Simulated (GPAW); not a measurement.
TiPd: single point with PBE+U

Crystal: TiPd.

```
Pd Ti
1.0
     3.18000    0.00000    0.00000
     0.00000    3.18000    0.00000
     0.00000    0.00000    3.18000
Pd Ti
1 1
Direct
  0.00000 0.00000 0.00000
  0.50000 0.50000 0.50000
```

| Property | Result |
| --- | --- |
| Program | GPAW 26.7.0 |
| Task | single point |
| Functional | PBE |
| Potentials or basis | GPAW PAW data sets (gpaw-data 1.2.1) |
| Cutoff | 600 eV |
| Basis | pw |
| k mesh | 8 × 8 × 8 |
| Occupations | methfessel-paxton, width 0.1 eV |
| Spin | collinear spin, ferromagnetic start |
| Starting moments | [0.0, 1.0] μB |
| Hubbard terms | Pd d U = 2 eV, Ti d U = 6 eV |

```json
{
 "Pressure": "5.4 GPa",
 "Band gap on the k mesh": "none (metal or under the smearing width)",
 "Net moment": "1.32 μB per cell",
 "Site moments": "Pd +0.06; Ti +0.87 μB"
}
```

Levels at points of the mesh, in eV from the Fermi level:
Spin up:
```csv
k point,band 13,band 14,band 15,band 16,band 17,band 18
"(0.00, 0.00, 0.00)",-3.24,0.12,0.12,1.69,1.69,1.69
"(0.50, 0.00, 0.00)",-2.83,-1.16,-0.93,-0.04,-0.04,1.08
"(0.50, 0.50, 0.00)",-1.10,0.03,0.03,0.63,1.75,1.75
"(0.50, 0.50, 0.50)",-1.99,-1.99,-1.99,2.14,2.14,6.92
```
Spin down:
| k point | band 11 | band 12 | band 13 | band 14 | band 15 | band 16 |
| --- | --- | --- | --- | --- | --- | --- |
| (0.00, 0.00, 0.00) | -3.22 | -3.22 | -3.22 | 2.13 | 2.13 | 4.03 |
| (0.50, 0.00, 0.00) | -3.65 | -3.22 | -2.96 | -0.63 | 0.97 | 2.07 |
| (0.50, 0.50, 0.00) | -4.03 | -2.12 | -0.07 | 0.44 | 0.44 | 2.56 |
| (0.50, 0.50, 0.50) | -2.08 | -2.08 | -0.57 | -0.57 | -0.57 | 4.88 |

It took 2.6 min on 1 thread of Arm Neoverse V1, on a shared host, peak memory 0.18 GiB.

Caveat: this smearing can pin the Fermi level at a band edge; the U is typed as a test and isn't derived for this compound. The state reached can hang on the start; a lower one may exist.
